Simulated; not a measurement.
Li$_{2}$PdO$_{2}$: pressure against volume

Li$_{2}$PdO$_{2}$, Immm, a = 2.991 Å, b = 3.743 Å, c = 9.203 Å. The structure is a COD entry; whether it is the stable form wasn't checked. The program: r2SCAN, PAW, 500 eV, Γ-centred 12×12×12 mesh on 5 atoms, Gaussian smearing 0.02 eV; no spin polarisation. Shape and atoms are relaxed at each volume; pressure is positive in compression.

| V (Å³/atom) | P (GPa) |
| --- | --- |
| 9.686 | 6.98 |
| 9.995 | ? |
| 10.304 | 0.01 |
| 10.613 | -2.70 |
| 10.922 | -4.96 |

Task: Take V0 = 10.304 Å³/atom, count pressures from its P0 = 0.01 GPa, fit the third-order Birch–Murnaghan form to the other rows, and predict the missing pressure.

Result: With the Eulerian strain f = ½[(V0/V)^(2/3) − 1] and y = (P − P0)/[3f(1 + 2f)^(5/2)], the form is the line y = B0 + 1.5 B0 (B0′ − 4) f. Rows (f, y): 0.02105, 99.6; -0.00975, 97.3; -0.01904, 95.9. Means f = -0.002580, y = 97.600; Σ(Δf)² = 0.0008807, ΣΔfΔy = 0.07739; the slope is their ratio. y = 97.83 + 87.87 f GPa, so B0 = 97.8 GPa and B0′ = 4 + 2 × (87.87)/(3 × 97.83) = 4.60. At V = 9.995, f = 0.01025, y = 98.73 and P = 3.20 GPa. The run gave 3.20 GPa, the same to the digits shown.

Wall-clock times with 5 atoms in the input, where recorded: r2SCAN cell relaxation, 2.9 min; r2SCAN fixed-volume relaxation (4 runs), 3.3 to 3.8 min each. They ran on one thread (processor not recorded). The times give a sense of scale, and aren't a controlled comparison. The program was a development build.
